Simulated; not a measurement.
# NiPt: the effect of functional

Crystal: NiPt.

```
CELL_PARAMETERS angstrom
1.38015 0.79683 4.31260
-1.38015 0.79683 4.31260
0.00000 -1.59366 4.31260
ATOMIC_POSITIONS crystal
Pt 0.50000 0.50000 0.50000
Ni 0.00000 0.00000 0.00000
```

The cell comes from a database or a generator and needn't be the stable form of this composition.

The cell isn't the ideal one: volume scaled by 1.06.

Alike in all runs:

- Program: an electronic-structure code
- Task: single point
- Potentials or basis: built-in PAW
- k mesh: 11 × 11 × 11
- Occupations: fermi-dirac, width 0.05 eV
- Spin: collinear spin, ferromagnetic start
- Starting moments: [0.0, 1.0] μB

```tsv
functional	cutoff	pressure (GPa)	moment (μB)
LDA	420 eV (not typed: the program's choice for these potentials)	-23.3	1.03
PBEsol	420 eV (not typed: the program's choice for these potentials)	?	?
r2SCAN	500 eV (not typed: the program's choice for these potentials)	-11.8	1.13
```

**Question.** What does the run with functional PBEsol give?

**Answer.** Pressure -17.9 GPa; moment 1.06 μB.

Caveats: the PAW data sets come from PBE, with cores solved anew for the run's functional, which leaves a small shift of forces and pressure; the magnetic or orbital state may not be the lowest (some runs).

Wall times with 2 atoms in the input: LDA single point, 12 s; PBEsol single point, 12 s; r2SCAN single point, 37 s. They ran on one thread of Intel Xeon at 2.3 GHz. The times give a sense of scale, and aren't a controlled comparison. The hosts were shared, so the times are rough. The program was a development build.
